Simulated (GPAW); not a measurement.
The system is SrFeO3.

```
Sr Fe O
1.0
     3.82881    0.00000    0.00000
     0.00000    3.82881    0.00000
     0.00000    0.00000    3.82881
Sr Fe O
1 1 3
Direct
  0.00000 0.00000 0.00000
  0.50000 0.50000 0.50000
  0.50000 0.50000 0.00000
  0.50000 0.00000 0.50000
  0.00000 0.50000 0.50000
```

The cell is a database's computed one.

Base run:

| Quantity | Value |
| --- | --- |
| Program | GPAW 26.7.0 |
| Functional | PBE |
| Potentials or basis | GPAW PAW data sets (gpaw-data 1.2.1) |
| Cutoff | 800 eV |
| Basis | pw |
| k mesh | 7 × 7 × 7 |
| Occupations | fermi-dirac, width 0.05 eV |
| Spin | collinear spin, ferromagnetic start |
| Starting moments | [0.0, 3.0, 0.0, 0.0, 0.0] μB |

Its results: pressure 3.2 GPa; net moment 3.32 μB per cell; site moments Sr +0.01; Fe +2.74; O +0.11 μB.

The run is repeated on the same cell with these changes: potentials or basis from GPAW PAW data sets (gpaw-data 1.2.1) to JTH PAW 2.0, PBE; k mesh from 7 × 7 × 7 to 5 × 5 × 5; valence electrons from 36 to 44. What comes out?

Pressure -0.5 GPa; net moment 3.10 μB per cell; site moments Sr +0.01; Fe +2.62; O +0.10 μB.

Caveats: a cell with one magnetic atom can't hold antiferromagnetic order, which such compounds often take; the program truncates these outside data sets (some runs).

Wall time of the runs with 5 atoms in the input: PBE single point, 68 s; PBE band structure, 2.8 min. They ran on one thread of Arm Neoverse V2. The times give a sense of scale, and aren't a controlled comparison. The hosts were shared with other jobs, which can slow a run.
